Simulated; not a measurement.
**ZrO₂: energy along a strain**

ZrO₂, Fm-3m, a = 5.089 Å. This isn't the usual stable structure of the compound. The program: r2SCAN, PAW, 500 eV, Γ-centred 8×8×8 mesh on 3 atoms, Gaussian smearing 0.05 eV; no spin polarisation. Cell vectors (Å): 0.000 2.545 2.545; 2.545 0.000 2.545; 2.545 2.545 0.000. The cell is strained by x per cent times the pattern (1 1 0 0 0 0) in the order xx yy zz yz xz xy (engineering shears), with fractional coordinates held. y is the free energy over the start, V0 = 10.986 Å³/atom. Points with a strain past 8.5 % were computed too (5) and aren't used here.

```tsv
x (%)	y (meV/atom)
-7.50	?
-3.75	70.06
0.00	0.00
3.75	59.29
7.50	218.34
```

Task: Fit y = c2 x² + c3 x³ to the other rows, get the stiffness along the pattern, and predict the missing energy.

Result: Least squares on the rows shown. y = 4.6085 x² − 0.097083 x³. The clamped-ion stiffness p·C·p = 2 × 46.09 eV × 160.2 / 10.986 Å³ = 1344 GPa. At x = -7.50 the fit asked for gives 300.19 meV/atom. The run gave 306.19 meV/atom, so the fit is 6.00 meV/atom too low, 2 % of the span of the series, against an rms of 0.25 meV/atom on the fitted rows. The row lies outside the fitted range. With a term in x⁴ added, a fit to the same known rows (none to spare) predicts 304.50 meV/atom, so most of the miss is curvature that the known rows already hold.

Time and hardware: 10 of the runs behind this (r2SCAN single point; inputs of 3 atoms) took 3.2 to 13 s of wall time each (median 9.5 s), on 1 to 2 threads of Intel Xeon at 2.5 GHz (Skylake/Cascade Lake). Launch command of the longest: `dft run input.yaml --threads 1 --pin off --max-ram 2560MiB --backend cpu --events-out ev --progress --plain --runs-dir out`. The hosts were shared, so the times are rough. The program was a development build.
